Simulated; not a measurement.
Set up this calculation, as the native input.

* Task: single point
* Functional: PBEsol
* Potentials or basis: all-electron LAPW, scalar-relativistic
* Cutoff: 296 eV (chosen from the basis error)
* Basis error allowed: 0.001 eV/atom
* k mesh: 9 × 9 × 9
* Occupations: gaussian, width 0.05 eV
* Spin: no spin polarisation

CuPd (Skaergaardite):

```
Pd Cu
1.0
     2.98800    0.00000    0.00000
     0.00000    2.98800    0.00000
     0.00000    0.00000    2.98800
Pd Cu
1 1
Direct
  0.50000 0.50000 0.50000
  0.00000 0.00000 0.00000
```

One way to write it, as run:

input.yaml

```yaml
crystal:
  lattice:
    - [2.988, 0.0, 0.0]
    - [0.0, 2.988, 0.0]
    - [0.0, 0.0, 2.988]
  atoms:
    - { symbol: Pd, position: [0.5, 0.5, 0.5] }
    - { symbol: Cu, position: [0.0, 0.0, 0.0] }
kpoints:
  mp_grid: { grid: [9, 9, 9] }
scf:
  occupations: { method: gaussian, width: 0.05 }
hamiltonian:
  xc: pbesol
  pseudopotentials: { kind: all_electron, lapw: { basis_error: 0.001 } }
output:
  forces: true
  stress: true
  eigenvalues: true
```

Potentials or basis: all-electron LAPW, scalar-relativistic.

Command:

```sh
$ dft run input.yaml --threads 1 --pin off --max-ram 3072MiB --backend cpu --events-out ev --progress --plain --runs-dir out
```

It gave:

```json
{"Pressure": "-4.6 GPa", "Band gap on the k mesh": "none (metal or under the smearing width)"}
```

It took 14 s on 1 thread of Intel(R) Xeon(R) Processor @ 2.70GHz, with other jobs on the host, peak memory 0.35 GiB.
